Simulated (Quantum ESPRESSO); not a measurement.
Runs of Quantum ESPRESSO 7.5 on Fe. Symmetry: Fmmm, No. 69, orthorhombic system. Conventional cell: a = 2.997 Å, b = 3.883 Å, c = 3.930 Å, α = 90.00°, β = 90.00°, γ = 90.00°. Fe (site symmetry mmm) is surrounded by 12 Fe at 2.45 to 2.76 Å. 

```csv
level,U,gap on the mesh (eV),pressure (GPa),moment (μB)
PBEsol+U,Fe d U = 8 eV,none,45.8,3.01
PBEsol+U,Fe d U = 4 eV,none,17.7,2.87
PBEsol+U,Fe d U = 6 eV,none,28.2,2.99
PBEsol+U,Fe d U = 2 eV,none,5.6,2.68
PBEsol+U,Fe d U = 1 eV,none,(a),(c)
PBEsol+U,Fe d U = 5 eV,none,(d),2.97
PBEsol,-,none,-8.6,(b)
PBEsol+U,Fe d U = 3 eV,none,9.7,2.73
```

Alike in all rows: task single point; potentials or basis GBRV 1.5 PBEsol; spin collinear, ferromagnetic start; cell as given; k mesh 13 × 13 × 13; cutoff (eV) 762; smearing fermi-dirac 0.05 eV.

Problem. Estimate the missing entries.

Solution. (a) 1.8; (b) 2.27; (c) 2.62; (d) 23.8.

Caveats: the U is typed as a test and isn't derived for this compound (some runs); the pressure on the cell as given is tens of GPa (some runs).

A k mesh can miss the band edges.

A gap of «none» marks a metal or a gap under the smearing width.

Not every run made on this cell is shown here.

Wall time of the runs: PBEsol+U single point (7 runs), 77 s to 3.9 min each; PBEsol single point, 1.7 min. They ran on 2 MPI ranks of Intel Xeon Platinum 8259CL (Skylake/Cascade Lake). Each time covers all that its run computed. The hosts were shared, so the times are rough.
